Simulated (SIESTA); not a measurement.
TiPd under changes of volume

One of the cells (15.313 Å³/atom); the others are scaled copies at fixed shape and fractional positions:

```
Pd Ti
1.0
     2.81471    0.00000    0.00000
     0.00000    2.81471    0.00000
     0.00000    0.00000    3.86576
Pd Ti
1 1
Direct
  0.50000 0.50000 0.50000
  0.00000 0.00000 0.00000
```

The cell comes from a database or a generator and needn't be the stable form of this composition.

```yaml
Program: SIESTA 5.4.2
Functional: LDA
Potentials_or_basis: PseudoDojo 0.4 standard (LDA files)
Basis: DZP (energy shift 0.003 Ry; two zetas on semicore shells)
Grid_cutoff: 800 Ry
Energy_shift: 0.003 Ry
k_mesh: 9 × 9 × 7
Occupations: fermi-dirac, width 0.05 eV
Spin: no spin polarisation
```

```csv
volume (Å³/atom),energy over the lowest point (meV/atom),pressure (GPa)
14.395,0.00,2.1
14.701,0.08,-1.9
15.007,7.36,-5.5
15.313,?,?
15.620,40.48,-11.5
15.926,64.84,-13.9
16.232,93.70,-16.2
```

Problem. What does the run at 15.313 Å³/atom give?

Solution. Energy over the lowest point 21.12 meV/atom; pressure -8.7 GPa.

Worked out: A Birch-Murnaghan fit of order 3 (a polynomial in V^(-2/3)) to the other rows has its minimum at 14.54 Å³/atom with B0 = V·E''(V) = 191 GPa and B' = 4.7 at fixed shape and positions, which overstates the stiffness. It gives 21.05 meV/atom at 15.313 Å³/atom, against the run's 21.12, and -dE/dV = -8.7 GPa, against -8.7.

Energies are extrapolated to zero smearing.

Caveats: the basis of atomic orbitals isn't converged, which shifts pressures, moduli and gaps.

Time and hardware: 7 timed runs behind this (LDA single point; inputs of 2 atoms) took 73 to 83 s of wall time each (median 77 s), on one thread of Arm Neoverse V2. Launch command of the longest: `siesta < TiPd.fdf > TiPd.out 2>&1`. The hosts were shared, so the times are rough.
